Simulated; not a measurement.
Input file:

```yaml
crystal:
  lattice:
    - [4.6546442866, 0.0041756844, -0.0044866396]
    - [-2.3237058945, 4.0081012191, -0.0026424631]
    - [-0.0073423314, -0.0092324365, 7.5476985388]
  atoms:
    - { symbol: Cd, position: [0.6830025739, 0.367468371, 0.4948443075] }
    - { symbol: Cd, position: [0.0250377473, -0.0460791861, 0.020364846] }
    - { symbol: Te, position: [-0.0501819943, 0.0170233311, 0.6425792074] }
    - { symbol: S, position: [0.6754750132, 0.328254144, 0.0902102636] }
basis:
  ecutwfc: 420
kpoints:
  mp_grid: { grid: [10, 10, 6] }
hamiltonian:
  xc: pbesol
scf:
  occupations: { method: gaussian, width: 0.1 }
output:
  forces: true
  stress: true
  eigenvalues: true
  populations: true
```

Command:
```bash
dft run input.yaml --threads 1 --pin off --max-ram 1331MiB --backend cpu --events-out ev --progress --plain --runs-dir out
```

Level of theory: DFT PBEsol, scalar-relativistic, plane waves, PAW.

Part of what the program printed, abridged (final results; tables in files aren't shown):

```
SCF 1 converged in 8 iterations: F = -24155.464065 eV  dr2 = 1.60e-8
SCF converged after 8 iterations
Free energy (F): -24155.464065 eV
Harris-Foulkes:  -24155.464065 eV  (|F-HF|=2.19e-8)
Internal energy: -24155.463669 eV  (E = F + TS)
E sigma→0 (E₀):  -24155.463867 eV
Entropy (-TS):   -0.000396 eV (-0.099 meV/atom)
Fermi energy:    5.242920 eV
--- Per-component energies (eV) ---
  E_band       = -1424.607536
  E_kinetic    = 1290.347751
  E_local      = -10219.750120  (includes V_loc(G=0)·N_el)
  E_nonlocal   = -205.314608
  E_hartree    = 4902.332817
  E_xc         = -565.562068
  E_vxc        = -627.132503  (∫ρ·V_xc dr)
  E_paw        = -13198.139569  (= ΣΔE_a)
  E_vpaw       = -1467.422027  (= ΣTr[D̂ρ^β])
  E_aug_tail   = -0.000159  (compensation charges beyond the density's cutoff)
  E_ewald      = -6160.498396
  E_core_change = 1.120684  (= ΣΔE_core)
  E_smearing   = -0.000396  (= −TS)
--- Forces (eV/Å), atoms counted from 1 ---
  atom   1  Cd    -0.66920680     0.05407134    -0.38621948
  atom   2  Cd    -0.16416433     0.29266609     0.02413739
  atom   3  Te     0.80142496    -0.13581553    -0.49138421
  atom   4  S      0.03195899    -0.21092686     0.85344805
--- Stress (GPa, compression-positive) ---
       -4.999128      -1.394823       0.707389
       -1.394823      -5.079521      -0.388709
        0.707389      -0.388709      -4.955129
  P = ⅓ Tr σ = -5.0113 GPa (-50.113 kbar)
--- Band table (eV; the first three rows and the last of 304) ---
  k-point 0: bands = ["-96.6890", "-96.6403", "-57.7948", "-57.7828", "-57.7720", "-57.7715", "-57.7386", "-57.7029", "-30.6896", "-30.6851", "-30.6447", "-30.6286", "-30.6232", "-6.5010", "-5.4681", "-2.9106", "-2.8372", "-2.8131", "-2.7410", "-2.7292", "-2.6583", "-2.6456", "-2.6186", "-2.5958", "-2.3808", "1.5282", "3.8013", "4.2082", "4.6467", "4.8650", "5.1291", "5.1947", "6.8953", "9.8085", "10.0990", "10.3050", "11.1078", "11.4136"]
  k-point 1: bands = ["-96.6890", "-96.6403", "-57.7948", "-57.7828", "-57.7720", "-57.7715", "-57.7386", "-57.7029", "-30.6896", "-30.6851", "-30.6446", "-30.6286", "-30.6232", "-6.4968", "-5.4711", "-2.9096", "-2.8351", "-2.8112", "-2.7397", "-2.7266", "-2.6563", "-2.6436", "-2.6179", "-2.5982", "-2.4184", "1.6683", "3.8074", "4.0991", "4.2970", "4.8162", "5.1674", "5.5901", "6.9667", "9.6513", "10.0139", "10.2450", "11.0447", "11.3564"]
  k-point 2: bands = ["-96.6890", "-96.6403", "-57.7948", "-57.7828", "-57.7720", "-57.7715", "-57.7386", "-57.7029", "-30.6896", "-30.6851", "-30.6447", "-30.6286", "-30.6232", "-6.4883", "-5.4774", "-2.9075", "-2.8323", "-2.8057", "-2.7388", "-2.7112", "-2.6519", "-2.6393", "-2.6149", "-2.6037", "-2.5020", "2.0345", "3.4657", "3.8392", "4.3162", "4.7379", "5.1575", "6.0363", "7.1374", "9.2213", "10.0064", "10.2176", "10.9230", "11.2133"]
  k-point 303: bands = ["-96.6890", "-96.6403", "-57.7948", "-57.7829", "-57.7720", "-57.7715", "-57.7386", "-57.7029", "-30.6899", "-30.6848", "-30.6444", "-30.6286", "-30.6230", "-6.3546", "-5.2431", "-2.8044", "-2.7588", "-2.7304", "-2.6974", "-2.6660", "-2.6502", "-2.6358", "-2.5958", "-2.3707", "-2.2998", "1.1198", "1.5203", "3.3206", "3.8950", "4.1373", "4.3274", "6.6684", "7.6180", "8.7054", "9.5260", "10.9500", "11.5689", "12.5859"]
--- Löwdin populations: 4 sites ---
  site symbol q [e]
     0     Cd     18.9113
     1     Cd     18.8213
     2     Te     16.8734
     3      S      7.0065
  spilling = 0.006249 (of n_electrons = 62.000000)
```

The calculation finished and met its thresholds.

Cost: the PBEsol single point behind this (4 atoms in its input) took 63 s of wall time on one thread (processor not recorded). The program was a development build.
